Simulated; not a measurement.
## BaTiO3: the effect of target pressure

The system is BaTiO3.

```
Ba Ti O
1.0
     3.99980    0.00000    0.00000
     0.00000    3.99980    0.00000
     0.00000    0.00000    4.01800
Ba Ti O
1 1 3
Cartesian
  0.0000 0.0000 0.0000
  1.9999 1.9999 1.9688
  0.0000 1.9999 2.0773
  1.9999 0.0000 2.0773
  1.9999 1.9999 0.0763
```

Alike in all runs:

```yaml
Program: an electronic-structure code
Task: relaxation of cell and atoms
Functional: PBE
Potentials_or_basis: built-in PAW
Cutoff: "420 eV (not typed: the program's choice for these potentials)"
k_mesh: 7 × 7 × 7
Occupations: fermi-dirac, width 0.05 eV
Spin: no spin polarisation
```

Each run relaxes the cell or the atoms first.

| target pressure | relaxed volume (Å³/atom) | gap on the mesh (eV) |
| --- | --- | --- |
| 0 GPa | 13.34 | 1.94 |
| 2 GPa | 13.07 | 1.96 |
| 5 GPa | 12.75 | 1.98 |
| 10 GPa | 12.35 | 2.02 |
| 20 GPa | 11.77 | 1.99 |
| 30 GPa | ? | ? |

Question: What does the run with target pressure 30 GPa give?

Answer: Relaxed volume 11.34 Å³/atom; gap on the mesh 2.01 eV.

Worked out: In Murnaghan's law V^(-B') rises as a straight line in P. The other rows fit best with B' = 7.9, V0 = 13.33 Å³/atom and B0 = 94 GPa, which gives 11.37 Å³/atom at 30 GPa, against the run's 11.34. A parabola through the other rows of the gap on the mesh, of slope -0.0173 eV per GPa there, extrapolates to 1.87 eV, against the run's 2.01.

Caveats: odd divisions of the mesh miss points on the zone boundary, where band edges often lie, so the gap on the mesh can be too wide; the plane-wave basis is chosen anew once the cell has moved, so the energies of steps on either side of that aren't comparable; spin-orbit coupling is left out, which moves the levels of the heavy elements.

A k mesh can miss the band edges.

Cost: 6 timed runs behind this (PBE cell relaxation; inputs of 5 atoms) took 37 to 50 s of wall time each (median 42 s), on 2 threads of Arm Neoverse V2. Launch command: `dft run input.yaml --threads 2 --pin off --max-ram 5632MiB --backend cpu --events-out ev --progress --plain --runs-dir out`. The hosts were shared, so the times are rough. The program was a development build.
